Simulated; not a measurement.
## Structures of InAs: which is lowest?

Plane-wave DFT with scalar-relativistic PAW potentials, cutoff 500 eV, Γ-centred meshes chosen by cell and gap, Gaussian smearing with energies taken to zero width. Every cell was relaxed (cell and atoms) in a run of its own, within the symmetry of its start. Functional: r2SCAN.

Relaxed structures (starts from databases or built by putting these elements on another compound's sites):
A. F-43m, 2 atoms in the computed cell, a = 6.107 Å; sites (symmetry × multiplicity) In -43m × 4, As -43m × 4; start: database
B. P6_3mc, 4 atoms in the computed cell, a = 4.310 Å, c = 7.082 Å; sites (symmetry × multiplicity) In 3m. × 2, As 3m. × 2; start: database
C. Fm-3m, 2 atoms in the computed cell, a = 5.683 Å; sites (symmetry × multiplicity) In m-3m × 4, As m-3m × 4; start: built

Problem. Rank them by energy. Could pressure change the order?

Solution.
```tsv
structure	group	E − E(lowest) (meV/atom)	V (Å³/atom)	gap on mesh (eV)
A	F-43m	0.0	28.47	0.09
B	P6_3mc	7.1	28.48	0.14
C	Fm-3m	240	22.95	0.00
```

A is lowest, 7 meV/atom under B. C is denser by 5.52 Å³/atom, so pressure favours it: ΔE/ΔV, with ΔE in eV and 1 eV/Å³ = 160.2 GPa, gives about 7 GPa for equal enthalpy if both cells were rigid, a rough figure since the two compress differently. Other structures may lie lower than all of these, and vibrations aren't counted.

Run times: 3 timed runs behind this (r2SCAN cell relaxation; inputs of 2 to 4 atoms) needed 8.9 s to 2.8 min of wall time each, on one thread of AMD EPYC 9R45 (Zen 5) or Intel Xeon Platinum 8375C (Ice Lake), where recorded. Launch command of the longest: `dft run input.yaml --threads 1 --pin off --max-ram 2560MiB --backend cpu --events-out ev --progress --plain --runs-dir out`. Some hosts were shared, and the program was a development build.
